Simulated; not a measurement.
**A plane-wave run on Ca2Bi**

The input, for the program (plane waves, PAW):

```yaml
crystal:
  lattice:
    - [0.0, 4.733907, 0.0]
    - [4.733907, 0.0, 0.0]
    - [2.366954, 2.366954, -8.294367]
  atoms:
    - { symbol: Ca, position: [0.5, 0.0, 0.0] }
    - { symbol: Ca, position: [0.0, 0.5, 0.0] }
    - { symbol: Ca, position: [0.334, 0.334, 0.332] }
    - { symbol: Ca, position: [0.666, 0.666, 0.668] }
    - { symbol: Bi, position: [0.14, 0.14, 0.72] }
    - { symbol: Bi, position: [0.86, 0.86, 0.28] }
  symmetry: { tolerance: 0.0003 }
kpoints:
  mp_grid: { grid: [8, 8, 8], shift: [0, 0, 0] }
  band_path:
    path:
      - [0.0, 0.0, 0.0]
      - [0.5, 0.5, 0.5]
      - [0.5, 0.5, 0.25]
      - [0.0, 0.5, 0.0]
      - [0.0, 0.0, 0.0]
      - [0.0, 0.0, -0.5]
      - [0.0, 0.45928233, -0.27035884]
      - [0.0, 0.54071767, 0.27035884]
      - [0.0, 0.0, 0.0]
      - [0.5, 0.5, 0.5]
      - [0.45928233, 0.54071767, 0.5]
    npoints: 7
magnetization:
  spin_polarized: false
scf:
  occupations: { method: fermi_dirac }
  lower_state_search: "off"
  max_iter: 200
hamiltonian:
  pseudopotentials: { kind: paw }
  xc: pbe
basis:
  ecutwfc: 420
  fft_grid_basis: typed
output:
  forces: true
  stress: true
  eigenvalues: true
  bader: true
  populations: true
  elf: true
  write_potential: true
  volumetric_format: npy
  dos:
    e_range: [-12, 8]
    de: 0.05
    projected: { site_lists: { Bi: [Bi], Ca: [Ca] } }
  write_density: true
checkpoint:
  read: saved_state
```

Launched with:

```sh
dft run input.yaml --threads 1 --pin off --max-ram 2560MiB --backend cpu --events-out ev --progress --plain --runs-dir out
```

The run starts from an earlier solution of this cell. 

Excerpt of what it printed:

```
Pseudopotentials: kind: paw
Pseudopotential: Ca, paw, valence charge 10, recommended cutoff 420 eV (normal), Ca.paw
Pseudopotential: Bi, paw, valence charge 15, recommended cutoff 420 eV (normal), Bi.paw
Functional definition: PBE
  exchange = pbe_x(kappa = kappa, mu = beta*pi^2/3)
  correlation = pbe_c(beta = beta)
Crystal: 6 atoms, lattice volume = 185.876 Å³
Basis set: ecut = 420 eV, 3595 PW (Γ), exchange–correlation on 64×64×120 points (8 copies of the dense FFT grid, shifted against one another)
Bands: 42, of which v1, the nominal top of the filled ones, is band 35 counted from 1 (34 counted from 0)
Symmetry: 16 space group operations
Space group: I4/mmm (ITA 139), of the structure as read, at distance tolerance 1.7e-3 Å
k-points: 59 of 512
Initial density: read from a saved state, or passed on in memory by an earlier SCF of this step, an earlier step, the calling program or the single point that the run made first
Functional: x = pbe(κ = 0.804, μ = 0.2195), c = pbe(β = 0.0667)
Free energy (F): -32065.0159 eV
Harris-Foulkes:  -32065.0159 eV  (|F-HF|=6.58e-10)
Internal energy: -32064.9723 eV  (E = F + TS)
E sigma→0 (E₀):  -32064.9941 eV
Entropy (-TS):   -0.0435 eV (-7.258 meV/atom)
Fermi energy:    8.7145 eV
--- Per-component energies (eV) ---
  E_band       = -773.4821
  E_kinetic    = 1724.5537
  E_local      = -6150.0021  (includes V_loc(G=0)·N_el)
  E_nonlocal   = 1369.5563
  E_hartree    = 2044.6894
  E_xc         = -852.2217
  E_vxc        = -974.9621  (∫ρ·V_xc dr)
  E_paw        = -24761.7195  (= ΣΔE_a)
  E_vpaw       = -832.0056  (= ΣTr[D̂ρ^β])
  E_aug_tail   = -0.0009  (compensation charges beyond the density's cutoff)
  E_ewald      = -5439.8274
  E_smearing   = -0.0435  (= −TS)
--- Forces (eV/Å), atoms counted from 1 ---
  atom   1  Ca     0.0000     0.0000     0.0000
  atom   2  Ca     0.0000     0.0000     0.0000
  atom   3  Ca     0.0000     0.0000    -0.4791
  atom   4  Ca     0.0000     0.0000     0.4791
  atom   5  Bi     0.0000     0.0000    -0.1134
  atom   6  Bi     0.0000     0.0000     0.1134
--- Stress (GPa, compression-positive) ---
        2.8338       0.0000       0.0000
        0.0000       2.8338       0.0000
        0.0000       0.0000       3.0790
  P = ⅓ Tr σ = 2.9155 GPa (29.155 kbar)
--- Löwdin populations: 6 sites ---
  site symbol       q [e]
     0     Ca      8.8013
     1     Ca      8.8013
     2     Ca      8.5634
     3     Ca      8.5634
     4     Bi     16.7880
     5     Bi     16.7880
  spilling = 0.0242 (of n_electrons = 70.0000)
```

Total energies depend on the potentials used, so only differences within one code and one set of settings carry meaning.

Origin: a database entry at a rescaled volume.

Cost: 76 s on 1 thread of Arm Neoverse V2, with other jobs on the host, peak memory 0.66 GiB (start from a saved density).
